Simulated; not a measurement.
Ge: estimating a missing relative

Level of theory: DFT PBEsol, scalar-relativistic, plane waves, PAW. Settings: 420 eV cutoff, 12×12×6 k-mesh, Gaussian smearing of 0.10 eV, no spin polarisation.

The relaxed crystal:

```xyz
4
Lattice="3.9970 0.0000 0.0000 -1.9985 3.4615 0.0000 0.0000 0.0000 6.5964" Properties=species:S:1:pos:R:3 pbc="T T T"
Ge    1.9985    1.1538    0.4150
Ge    0.0000    2.3077    3.7132
Ge    1.9985    1.1538    2.8832
Ge    0.0000    2.3077    6.1814
```

The Ge site (4 of 4 atoms in the primitive cell) was filled with other elements, and cell and atoms were relaxed; all kept the space group, which the relaxation cannot lower (axis ratios that it leaves free still change). L is the cube root of the primitive cell's volume, r the tabulated covalent radius (Cordero; sp³ for C, low spin for Mn, Fe and Co). The settings named are the parent's; mesh and smearing follow each cell.

Spin-orbit coupling is left out, which matters for the bands and energies of heavy elements.

```json
{"element": "Si", "r (Å)": "1.11", "V (Å³/atom)": "20.03", "L (Å)": "4.311", "gap (eV)": "0.30", "ΔH_f (eV/atom)": "0.009"}
{"element": "Ge", "r (Å)": "1.20", "V (Å³/atom)": "22.82", "L (Å)": "4.502", "gap (eV)": "metal", "ΔH_f (eV/atom)": "0.013"}
{"element": "Pb", "r (Å)": "1.46", "V (Å³/atom)": "41.16", "L (Å)": "5.481", "gap (eV)": "metal", "ΔH_f (eV/atom)": "0.365"}
```

Energies of formation count from the elements' standard states in the same functional (gases as molecules, bromine and mercury as crystals, carbon as graphite, phosphorus as black phosphorus), at zero temperature and without zero-point motion.

Gaps are Kohn–Sham gaps over the whole zone.

Estimate the volume per atom with Sn (r = 1.39 Å) from a straight line of L against r. How good is the estimate?

Least squares gives L = 0.448 + 3.435 r (Å), with an rms miss of 0.050 Å, so L = 5.223 Å and V = L³/4 = 35.62 Å³/atom. The calculation gives 34.89 Å³/atom: the estimate is off by +2.1 % (0.036 Å in L), no more than the line's rms miss. One radius scale serves well here. Sn shares its group with Si, Ge, Pb, so it has as many valence electrons, though the shells beneath differ.

And its gap and formation energy?

Sn is a metal, with ΔH_f = 0.043 eV/atom, within the range of this series. A positive value puts it above the separated elements.

Timing: 11 of the runs behind this needed 0.85 s to 2.7 min of wall time each (median 24 s), on 1 to 4 threads of Intel Xeon Platinum 8175M (Skylake/Cascade Lake) or Intel Xeon Platinum 8259CL (Skylake/Cascade Lake), where recorded. Launch command of the longest: `dft run input.yaml --threads 1 --pin off --max-ram 2560MiB --backend cpu --events-out ev --progress --plain --runs-dir out`. Some hosts were shared with other jobs. The program was a development build.
